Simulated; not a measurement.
A point defect in WS$_{2}$

Computed with an electronic-structure code, DFT PBE+D3(BJ), scalar-relativistic, plane waves, PAW. Settings: 420 eV cutoff, 2×2×2 k-mesh, Gaussian smearing of 0.01 eV, collinear spin in charge 0 alone.

Host crystal, relaxed:

```xyz
3
Lattice="3.1597 0.0000 0.0000 -1.5799 2.7364 0.0000 0.0000 0.0000 16.9395" Properties=species:S:1:pos:R:3 pbc="T T T"
W     0.0000    1.8243    0.0000
S     1.5799    0.9121   15.3635
S     1.5799    0.9121    1.5760
```

Supercell of 36 atoms, rows in host cell vectors: -2 -4 0; 4 2 0; 0 0 1. Atoms relax at the host's cell from a start displaced at random by 0.06 Å near the defect, so other minima may exist. The cell is small, so energies carry finite-size errors of tenths of an eV. The host's Kohn–Sham gap is 1.92 eV. Atoms are taken from and returned to the elements' standard states.

Spin-orbit coupling is left out, which matters for the bands and energies of heavy elements. Starting moments were lost in some runs.

The defect is an interstitial at (0.000, 0.000, 0.044) of the host cell.

```json
{"charge": "0", "E_f at the valence band top (eV)": "0.33", "moment (μB)": "0.50", "largest move (Å)": "2.39", "atoms near the site": "3 S at 2.40 Å"}
```

Fractional moments come from partly filled bands of the small cell.

Q: Which element is it? Judge by the nearest distance in charge 0 and covalent radii.
A. Ba
B. C
C. Si
D. Li
E. Y

A: D. The nearest neighbour is S at 2.40 Å, and the summed covalent radii with S are 3.20 Å for Ba, 1.81 Å for C, 2.33 Å for Li, 2.16 Å for Si, 2.95 Å for Y, so Li fits best. Bonds can miss such sums by a tenth of an ångström or more.

This form isn't the usual stable structure of the compound.

Wall-clock times, where recorded: PBE+D3(BJ) single point (36 atoms), 15 s; PBE+D3(BJ) relaxation (2 runs, 37 atoms), 1.9 to 20 min each. They ran on 4 threads of AMD EPYC 9R45 (Zen 5). Launch command: `dft run input.yaml --threads 4 --pin off --max-ram 10240MiB --backend cpu --events-out ev --progress --plain --runs-dir out`. Each time covers all that its run computed. The machines were shared, so the times are rough. The program was a development build.
